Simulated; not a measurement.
# Na2SO4: a single-point run

The task is a single point on Na2SO4 that gives the gradients at the nuclei.

Method: DFT, PBE, plane-wave PAW, default files, scalar-relativistic.

## 1. The structure to begin with

The structure is orthorhombic, space group Pnma (No. 62). Conventional cell: a = 6.607 Å, b = 4.853 Å, c = 3.637 Å, α = 90.00°, β = 90.00°, γ = 90.00°. Na (site symmetry -1) is surrounded by 6 O at 1.58 to 1.74 Å. Around Na (site symmetry m) lie 10 O at 1.65 to 2.23 Å and 3 S at 2.13 to 2.19 Å. Around S (site symmetry m) lie 4 O at 1.03 to 1.04 Å. Around O (site symmetry m) lie 1 S at 1.04 Å. O (site symmetry 1) has 1 S at 1.03 Å as nearest neighbours.

Structure file:

```
Na S O
1.0
     6.60677    0.00000    0.00000
     0.00000    4.85286    0.00000
     0.00000    0.00000    3.63716
Na S O
8 4 16
Direct
  0.50000 0.00000 0.00000
  0.00000 0.00000 0.50000
  0.50000 0.50000 0.00000
  0.00000 0.50000 0.50000
  0.14338 0.75000 0.01972
  0.35662 0.25000 0.51972
  0.85662 0.25000 0.98028
  0.64338 0.75000 0.48028
  0.82102 0.75000 0.98747
  0.67898 0.25000 0.48747
  0.17898 0.25000 0.01253
  0.32102 0.75000 0.51253
  0.66406 0.75000 0.96726
  0.83594 0.25000 0.46726
  0.33594 0.25000 0.03274
  0.16406 0.75000 0.53274
  0.86501 0.75000 0.26136
  0.63499 0.25000 0.76136
  0.13499 0.25000 0.73864
  0.36501 0.75000 0.23864
  0.87707 0.92319 0.85959
  0.62293 0.07681 0.35959
  0.12293 0.42319 0.14041
  0.37707 0.57681 0.64041
  0.12293 0.07681 0.14041
  0.37707 0.92319 0.64041
  0.87707 0.57681 0.85959
  0.62293 0.42319 0.35959
```

## 2. The calculation

input.yaml reads:

```yaml
crystal:
  lattice:
    - [6.6067736, 0.0, 0.0]
    - [0.0, 4.85285573, 0.0]
    - [0.0, 0.0, 3.63715642]
  atoms:
    - { symbol: Na, position: [0.5, 0.0, 0.0] }
    - { symbol: Na, position: [0.0, 0.0, 0.5] }
    - { symbol: Na, position: [0.5, 0.5, 0.0] }
    - { symbol: Na, position: [0.0, 0.5, 0.5] }
    - { symbol: Na, position: [0.14337533, 0.75, 0.01972099] }
    - { symbol: Na, position: [0.35662467, 0.25, 0.51972099] }
    - { symbol: Na, position: [0.85662467, 0.25, 0.98027901] }
    - { symbol: Na, position: [0.64337533, 0.75, 0.48027901] }
    - { symbol: S, position: [0.82102341, 0.75, 0.98746978] }
    - { symbol: S, position: [0.67897659, 0.25, 0.48746978] }
    - { symbol: S, position: [0.17897659, 0.25, 0.01253022] }
    - { symbol: S, position: [0.32102341, 0.75, 0.51253022] }
    - { symbol: O, position: [0.6640623, 0.75, 0.96726453] }
    - { symbol: O, position: [0.8359377, 0.25, 0.46726453] }
    - { symbol: O, position: [0.3359377, 0.25, 0.03273547] }
    - { symbol: O, position: [0.1640623, 0.75, 0.53273547] }
    - { symbol: O, position: [0.8650148, 0.75, 0.26135715] }
    - { symbol: O, position: [0.6349852, 0.25, 0.76135715] }
    - { symbol: O, position: [0.1349852, 0.25, 0.73864285] }
    - { symbol: O, position: [0.3650148, 0.75, 0.23864285] }
    - { symbol: O, position: [0.87707491, 0.92319249, 0.85959237] }
    - { symbol: O, position: [0.62292509, 0.07680751, 0.35959237] }
    - { symbol: O, position: [0.12292509, 0.42319249, 0.14040763] }
    - { symbol: O, position: [0.37707491, 0.57680751, 0.64040763] }
    - { symbol: O, position: [0.12292509, 0.07680751, 0.14040763] }
    - { symbol: O, position: [0.37707491, 0.92319249, 0.64040763] }
    - { symbol: O, position: [0.87707491, 0.57680751, 0.85959237] }
    - { symbol: O, position: [0.62292509, 0.42319249, 0.35959237] }
kpoints:
  mp_grid: { grid: [3, 3, 4] }
scf:
  occupations: { method: fermi_dirac, width: 0.02 }
  max_iter: 80
hamiltonian:
  xc: pbe
  pseudopotentials: { kind: paw }
output:
  forces: true
  stress: true
  populations: true
  efg:
    quadrupole_moments_barn: { Na: 0.104, S: -0.0694, O: -0.02558 }
    contact_densities: true
```

Command:

```sh
dft run input.yaml --threads 1 --pin off --max-ram 2560MiB --backend cpu --events-out ev --progress --plain --runs-dir out
```

What happens when this is run?

The program finished normally. It gives a pressure of 1328 GPa and a largest force of 110.5 eV/Å, which is large; a structure far from rest gives such values too, whatever the setting.

All distances are much too short, so cores begin to overlap. The shortest distance in the input is 1.03 Å, between atoms 11 (S) and 23 (O).

Remedy: restore the intended size.

Time and hardware: of two timed runs behind this (inputs of 28 atoms), the shorter needed 42 s of wall time and the longer 61 s, on one thread of Intel Xeon Platinum 8488C (Sapphire Rapids). The hosts were shared with other jobs. The program was a development build.
